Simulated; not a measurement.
# AgI: frozen-core PAW against all-electron methods

```
CELL_PARAMETERS angstrom
4.58000 0.00000 0.00000
0.00000 4.58000 0.00000
0.00000 0.00000 6.00000
ATOMIC_POSITIONS crystal
Ag 0.00000 0.00000 0.00000
Ag 0.50000 0.50000 0.00000
I 0.50000 0.00000 0.30000
I 0.00000 0.50000 0.70000
```

Atoms are numbered in the order listed.

The conventional cell has a = 4.580 Å, b = 4.580 Å, c = 6.000 Å, α = 90.00°, β = 90.00°, γ = 90.00°. Ag (atom 1) is surrounded by 4 I at 2.91 Å and 4 Ag at 3.24 Å. I (atom 3) is surrounded by 4 Ag at 2.91 Å.

The cell is COD entry 1509387, as deposited and not checked against the literature; nothing was relaxed.

Spin–orbit coupling is left out, though it moves levels of the heavy atoms by tenths of an eV or more.

All numbers are computed: DFT, PBEsol, PAW with the program's default frozen-core files, scalar-relativistic; DFT, PBEsol, all-electron PAW with datasets made for the crystal, scalar-relativistic; DFT, PBEsol, all-electron LAPW, scalar-relativistic.

For PAW: a Γ-centred 5×5×4 k mesh, Fermi–Dirac smearing of 0.01 eV, cutoff 420 eV, no spin polarisation; the PAW files were made with PBE, and the program remakes their frozen cores for this functional. The crystal-made all-electron datasets (AE datasets) take a cutoff of 240 eV at this cell. LAPW targets a basis error of 1 meV/atom. The runs share mesh, smearing and spin set-up. Plane-wave (PAW) pressures include the program's estimate of the Pulay term.

Stress and pressure are positive in compression.

Levels count from the top of the valence band.

| quantity | PAW | AE datasets | LAPW |
| --- | --- | --- | --- |
| pressure (GPa) | -2.23 | -2.22 | -2.22 |
| stress xx (GPa) | -2.44 | -2.43 | -2.43 |
| stress zz (GPa) | -1.81 | -1.80 | -1.79 |
| force on I3, z (eV/Å) | -0.477 | -0.475 | -0.475 |
| band gap (eV) | 1.176 | 1.177 | 1.177 |
| highest filled level at Γ (eV) | 0.000 | 0.000 | 0.000 |
| lowest empty level at Γ (eV) | 1.176 | 1.177 | 1.177 |
| highest filled level at X (eV) | -0.775 | -0.775 | -0.775 |
| lowest empty level at X (eV) | 3.581 | 3.582 | 3.582 |
| highest filled level at A (eV) | -1.621 | -1.621 | -1.621 |
| lowest empty level at A (eV) | 4.493 | 4.494 | 4.494 |

PAW's pressure differs from the LAPW value by about 0.01 GPa or less.

Timing: 3 timed runs behind this (inputs of 4 atoms) took 36 to 93 s of wall time each, on one thread of Arm Neoverse V1. Launch command: `dft run input.yaml --threads 1 --pin off --max-ram 6144MiB --backend cpu --events-out ev --progress --plain --runs-dir out`. The hosts were shared with other jobs. The program was a development build.
